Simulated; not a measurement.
**BAsO4: pressure against volume**

BAsO4, I-4, a = 4.439 Å, c = 6.742 Å. The structure is a COD entry; whether it is the stable form wasn't checked. The program: LDA, PAW, 420 eV, Γ-centred 8×8×8 mesh on 6 atoms, Gaussian smearing 0.02 eV; no spin polarisation. Shape and atoms are relaxed at each volume; pressure is positive in compression.

```tsv
V (Å³/atom)	P (GPa)
9.740	?
10.072	5.75
10.404	3.57
10.736	1.71
11.068	0.01
11.400	-1.48
11.732	-2.77
12.175	-4.31
```

Problem. Take V0 = 11.068 Å³/atom, count pressures from its P0 = 0.01 GPa, fit the third-order Birch–Murnaghan form to the other rows, and predict the missing pressure.

Solution. With the Eulerian strain f = ½[(V0/V)^(2/3) − 1] and y = (P − P0)/[3f(1 + 2f)^(5/2)], the form is the line y = B0 + 1.5 B0 (B0′ − 4) f. Rows (f, y): 0.03244, 50.4; 0.02105, 50.9; 0.01026, 52.5; -0.00976, 53.5; -0.01905, 53.6; -0.03079, 54.8. Means f = 0.0006917, y = 52.617; Σ(Δf)² = 0.003004, ΣΔfΔy = -0.2038; the slope is their ratio. y = 52.66 − 67.85 f GPa, so B0 = 52.7 GPa and B0′ = 4 + 2 × (-67.85)/(3 × 52.66) = 3.14. At V = 9.740, f = 0.04447, y = 49.64 and P = 8.21 GPa. The run gave 8.18 GPa, so the fit is 0.03 GPa too high, within twice the rms miss on the fitted rows (0.02 GPa).

Wall times with 6 atoms in the input, where recorded: LDA fixed-volume relaxation (7 runs), 87 s to 2.1 min each on one thread of AMD EPYC 7R43 (Zen 3); LDA cell relaxation, 1.9 min on one thread of Arm Neoverse V1. The times give a sense of scale, and aren't a controlled comparison. The hosts were shared, and the program was a development build.
